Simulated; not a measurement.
**Al under changes of volume**

One of the cells (16.669 Å³/atom); the others are scaled copies at fixed shape and fractional positions:

```
CELL_PARAMETERS angstrom
2.81246 0.00000 0.00000
-1.40623 2.43566 0.00000
0.00000 0.00000 4.86685
ATOMIC_POSITIONS crystal
Al 0.33333 0.66667 0.25000
Al 0.66667 0.33333 0.75000
```

This isn't the form of Al at room conditions, which is fcc.

- Program: an electronic-structure code
- Functional: r2SCAN
- Potentials or basis: all-electron LAPW, scalar-relativistic
- Cutoff: 138 eV (chosen from the basis error)
- Basis error allowed: 0.001 eV/atom
- k mesh: 11 × 11 × 6
- Occupations: fermi-dirac, width 0.05 eV
- Spin: no spin polarisation

```csv
volume (Å³/atom),energy over the lowest point (meV/atom),pressure (GPa)
15.669,3.53,2.7
16.003,0.00,0.7
16.336,0.43,-1.1
16.669,4.42,-2.7
17.003,11.61,-4.1
17.336,?,?
17.670,34.17,-6.6
```

What does the run at 17.336 Å³/atom give?

Energy over the lowest point 21.64 meV/atom; pressure -5.4 GPa.

Worked out: A Birch-Murnaghan fit of order 3 (a polynomial in V^(-2/3)) to the other rows has its minimum at 16.13 Å³/atom with B0 = V·E''(V) = 88 GPa and B' = 4.4 at fixed shape and positions, which overstates the stiffness. It gives 21.60 meV/atom at 17.336 Å³/atom, against the run's 21.64, and -dE/dV = -5.4 GPa, against -5.4.

Energies are extrapolated to zero smearing.

Time and hardware: 7 timed runs behind this (r2SCAN single point; inputs of 2 atoms) took 3.8 to 4.2 s of wall time each (median 3.9 s), on one thread of Arm Neoverse V2. Launch command: `dft run input.yaml --threads 1 --pin off --max-ram 3072MiB --backend cpu --events-out ev --progress --plain --runs-dir out`. The hosts were shared, and the program was a development build.
